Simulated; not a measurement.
# ScPt, one cell by several methods

```
CELL_PARAMETERS angstrom
3.28943 0.00000 0.00000
0.00000 3.28943 0.00000
0.00000 0.00000 3.28943
ATOMIC_POSITIONS crystal
Sc 0.50000 0.50000 0.50000
Pt 0.00000 0.00000 0.00000
```

Atom numbers follow the list: Sc1, Pt2.

Structure from Materials Project entry mp-892 (possibly hypothetical), not relaxed further.

Spin polarisation is left out, and whether a magnetic state lies lower isn't shown here.

Spin–orbit coupling is left out, though it moves levels of the heavy atoms by tenths of an eV or more.

Methods: DFT, r2SCAN, PAW with the program's default frozen-core files, scalar-relativistic; DFT, r2SCAN, all-electron LAPW, scalar-relativistic.

For PAW: a Γ-centred 12×12×12 k mesh, Fermi–Dirac smearing of 0.08 eV, cutoff 500 eV, no spin polarisation; the PAW files were made with PBE, and the program remakes their frozen cores for this functional. LAPW targets a basis error of 1 meV/atom. The runs share mesh, smearing and spin set-up. Plane-wave (PAW) pressures include the program's estimate of the Pulay term.

Stress and pressure are positive in compression.

Levels count from the Fermi level.

| quantity | PAW | LAPW |
| --- | --- | --- |
| pressure (GPa) | -0.52 | -0.54 |
| highest filled level at R (eV) | -1.402 | -1.403 |
| lowest empty level at R (eV) | 3.128 | 3.127 |
| highest filled level at X (eV) | -0.957 | -0.954 |
| lowest empty level at X (eV) | 0.128 | 0.129 |

PAW's pressure differs from the LAPW value by +0.02 GPa.

Run times: of two timed runs behind this (inputs of 2 atoms), the shorter needed 11 s of wall time and the longer 38 s, on one thread (processor not recorded). Launch command: `dft run input.yaml --threads 1 --pin off --max-ram 2048MiB --backend cpu --events-out ev --progress --plain --runs-dir out`. The program was a development build.
